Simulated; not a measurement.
**CrIr3: energy against volume and a worked fit**

The structure is cubic, space group Pm-3m (No. 221). The conventional cell has a = 3.814 Å, b = 3.814 Å, c = 3.814 Å, α = 90.00°, β = 90.00°, γ = 90.00°. Ir (site symmetry 4/mmm) is surrounded by 8 Ir at 2.70 Å and 4 Cr at 2.70 Å. Around Cr (site symmetry m-3m) lie 12 Ir at 2.70 Å.

The cell comes from a database or a generator and needn't be the stable form of this composition.

The cell was scaled at fixed shape and fractions and run with an electronic-structure code, all-electron LAPW, scalar-relativistic; PBEsol, k mesh 7 × 7 × 7 on the cell of 4 atoms, fermi-dirac occupations of 0.05 eV, collinear spin, ferromagnetic start, no spin-orbit coupling. Energies are those that the program minimises, any entropy of the smearing included. For a metal such a mesh isn't converged to the digits shown. The magnetic state is the one that the start led to, which needn't be the lowest.

```tsv
V (Å³/atom)	energy over the lowest row (meV/atom)
13.0394	14.52
13.3168	0.61
13.5942	0.00
13.8717	11.12
14.1491	?
14.4265	63.09
14.7040	101.57
```

Question: Fit the third-order Birch-Murnaghan form, give V0, B0 and B′, and predict the energy left open.

Answer: With y = (V0/V)^(2/3), E = E0 + (9 V0 B0/16) [(y - 1)³ B′ + (y - 1)² (6 - 4y)]. Least squares through the rows shown give V0 = 13.4674 Å³/atom, E0 = -1.27 meV, B0 = 348.0 GPa (1 eV/Å³ = 160.218 GPa) and B′ = 5.20, with a largest miss of 0.01 meV. At V = 14.1491 the form with these constants gives 32.57 meV; the run gave 32.57 meV an atom.

Run time: the PBEsol equation of state behind this (4 atoms in its input) needed 2 min of wall time on 4 threads of Intel Xeon 6975P-C (Granite Rapids). The host was shared with other jobs. The program was a development build.
